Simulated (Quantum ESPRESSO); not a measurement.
A run of Quantum ESPRESSO 7.5 is set up as follows.

Contents of pw.in:

```
&CONTROL
  calculation = 'scf'
  prefix = 'pwscf'
  outdir = './tmp'
  pseudo_dir = './pseudo'
  tprnfor = .true.
  tstress = .true.
  disk_io = 'nowf'
/
&SYSTEM
  ibrav = 0
  nat = 2
  ntyp = 2
  ecutwfc = 60
  ecutrho = 440
  nbnd = 20
  occupations = 'smearing'
  smearing = 'fd'
  degauss = 0.00367493
/
&ELECTRONS
  conv_thr = 4d-10
  electron_maxstep = 120
  mixing_beta = 0.5
/
ATOMIC_SPECIES
Hg   200.5920 Hg_ONCV_PBE-1.0.oncvpsp.upf
Te   127.6000 Te_pbe_v1.uspp.F.UPF
CELL_PARAMETERS angstrom
   0.0000000000    3.1800000000    3.1800000000
   3.1800000000    0.0000000000    3.1800000000
   3.1800000000    3.1800000000    0.0000000000
ATOMIC_POSITIONS crystal
Hg    -0.0164790000    0.0158170000    0.0132170000
Te     0.5032390000    0.5090310000    0.4889780000
K_POINTS automatic
7 7 7 0 0 0
```

Potentials or basis: SSSP 1.3 efficiency PBE.

Command:

```console
$ OMP_NUM_THREADS=1 pw.x -in pw.in > pw.out
```

Question: Estimate the pressure.

Answer: -3.7 GPa.

Question: Estimate the largest force.

Answer: 0.076 eV/Å.

Question: Estimate the band gap on the k mesh.

Answer: None (metal or under the smearing width).

Forces on the atoms (eV/Å):
```
Hg  -0.070 -0.009  0.026
Te   0.070  0.009 -0.026
```

Spin-orbit coupling is left out, which matters for the levels of Hg, Te.

Cost: a run of the PBE single point behind this (2 atoms in its input) needed 3.7 min (wall time) on one thread of Arm Neoverse V2. The host was shared with other jobs, which can slow a run.
